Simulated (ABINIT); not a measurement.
The system is TiRh.

```
Rh Ti
1.0
     2.98800    0.00000    0.00000
     0.00000    2.98800    0.00000
     0.00000    0.00000    3.35000
Rh Ti
1 1
Direct
  0.00000 0.00000 0.00000
  0.50000 0.50000 0.50000
```

Base run:

```yaml
Program: ABINIT 10.8.3 (patched build)
Functional: PBE
Potentials_or_basis: PseudoDojo NC SR PBE v0.4 stringent
Cutoff: 1197 eV
k_mesh: 9 × 9 × 8
Occupations: fermi-dirac, width 0.05 eV
Spin: no spin polarisation
```

Its results: band gap on the k mesh none (metal or under the smearing width); pressure 0.6 GPa.

After a change of settings the same cell gave: band gap on the k mesh none (metal or under the smearing width); pressure -6.7 GPa. Which change was it?
A. potentials or basis from PseudoDojo NC SR PBE v0.4 stringent to SG15 NC PBE v1.2; cutoff from 1197 eV to 952 eV
B. potentials or basis from PseudoDojo NC SR PBE v0.4 stringent to unnamed-code NC PBE; cutoff from 1197 eV to 1252 eV
C. potentials or basis from PseudoDojo NC SR PBE v0.4 stringent to PseudoDojo NC SR PBE v0.4.1 standard
D. functional from PBE to PBEsol; potentials or basis from PseudoDojo NC SR PBE v0.4 stringent to PseudoDojo NC SR PBEsol v0.4.1 standard

D.

Wall-clock times with 2 atoms in the input: PBE single point (8 runs), 56 s to 4.2 min each on one thread of Arm Neoverse V1; PBEsol band structure, 4.1 min on one thread of Arm Neoverse V2. Launch command: `abinit run.abi > log 2>&1`. The times give a sense of scale, and aren't a controlled comparison. The hosts were shared, so the times are rough.
